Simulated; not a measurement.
A run of the program is set up as follows.

Contents of input.yaml:

```yaml
crystal:
  lattice:
    - [0.0, 2.732, 2.732]
    - [2.732, 0.0, 2.732]
    - [2.732, 2.732, 0.0]
  atoms:
    - { symbol: As, position: [0.5, 0.5, 0.5] }
    - { symbol: Sc, position: [0.0, 0.0, 0.0] }
hamiltonian:
  xc: b3lyp
  pseudopotentials: { kind: paw }
kpoints:
  mp_grid: { grid: [4, 4, 4] }
scf:
  occupations: { method: fermi_dirac, width: 0.05 }
output:
  forces: true
  stress: true
relax:
  f_tol: 0.01
  max_steps: 40
  cell: { stress_tol: 0.05 }
```

Potentials or basis: built-in PAW.

Launch:

```console
$ dft run input.yaml --threads 2 --pin off --max-ram 5632MiB --backend cpu --events-out ev --progress --plain --runs-dir out
```

Problem. What does it give for the relaxed volume?

Solution. 21.07 Å³/atom.

Problem. Estimate the space group after relaxing (to 0.05 Å).

Solution. Fm-3m (No. 225).

Problem. What does it give for the relaxed cell?

Solution. a = 3.906 Å, b = 3.906 Å, c = 3.906 Å, α = 60.00°, β = 60.00°, γ = 60.00°.

The path:
```tsv
step	energy change (eV)	largest force (eV/Å)	volume (Å³)
1	0.0000	0.0000	40.78
2	-0.0044	0.0000	43.28
3	-0.0125	0.0000	42.21
4	-0.0126	0.0000	42.15
5	-0.0128	0.0000	42.15
```

Caveat: the k mesh is coarse (spacing up to 0.50 Å⁻¹), so the values aren't converged, least of all with exact exchange; the plane-wave basis is chosen anew once the cell has moved, so the energies of steps on either side of that aren't comparable; the PAW data sets come from PBE, with cores solved anew for the run's functional, which leaves a small shift of forces and pressure. Zero-point motion and thermal expansion aren't in these numbers.

The B3LYP cell relaxation behind this (2 atoms in its input) took 35 s of wall time on 2 threads of Arm Neoverse V1, with a peak memory of 0.73 GiB. The host was shared, so the time is rough. The program was a development build.
